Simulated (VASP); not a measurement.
TePd:

```
Te Pd
1.0
     4.15210    0.00000    0.00000
    -2.07605    3.59582    0.00000
     0.00000    0.00000    5.67190
Te Pd
2 2
Direct
  0.33333 0.66667 0.25000
  0.66667 0.33333 0.75000
  0.00000 0.00000 0.00000
  0.00000 0.00000 0.50000
```

- Program: VASP 6.6.1
- Task: relaxation of cell and atoms
- Functional: RPBE
- Potentials or basis: VASP PAW PBE potentials, release 64 (Te, Pd)
- Cutoff: 600 eV
- k mesh: 12 × 12 × 7
- Occupations: methfessel-paxton, width 0.1 eV
- Spin: no spin polarisation

At the start: pressure 6.9 GPa; volume 21.17 Å³/atom.

Q: How do energy, volume and symmetry change on relaxing?

A: Over 7 steps the energy falls by 28.8 meV/atom and the volume is 22.61 Å³/atom (+6.8 %); space group P6_3/mmc (No. 194, to 0.05 Å).

Step by step:
| step | energy change (eV) | largest force (eV/Å) | pressure (GPa) | volume (Å³) |
| --- | --- | --- | --- | --- |
| 1 | 0.0000 | 0.0000 | 6.90 | 84.68 |
| 2 | -0.0209 | 0.0000 | -4.73 | 96.35 |
| 3 | -0.1150 | 0.0000 | -0.03 | 90.46 |
| 4 | -0.1150 | 0.0000 | 0.06 | 90.34 |
| 5 | -0.1150 | 0.0000 | 0.08 | 90.34 |
| 6 | -0.1151 | 0.0000 | 0.08 | 90.35 |
| 7 | -0.1151 | 0.0000 | 0.00 | 90.44 |

Final structure:
```xyz
4
Lattice="4.2427 0.0000 0.0000 -2.1214 3.6743 0.0000 0.0000 0.0000 5.8014" Properties=species:S:1:pos:R:3 pbc="T T T"
Te    0.0000    2.4495    1.4504
Te    2.1214    1.2248    4.3511
Pd    0.0000    0.0000    0.0000
Pd    0.0000    0.0000    2.9007
```

Caveat: the PAW data sets were made with another functional, which shifts forces and pressure a little.

Time and hardware: the RPBE cell relaxation behind this (4 atoms in its input) took 7 min of wall time on one MPI rank of Intel Xeon Platinum 8488C (Sapphire Rapids). Launch command: `mpirun -np 1 vasp_std > vasp.out`. The host was shared with other jobs.
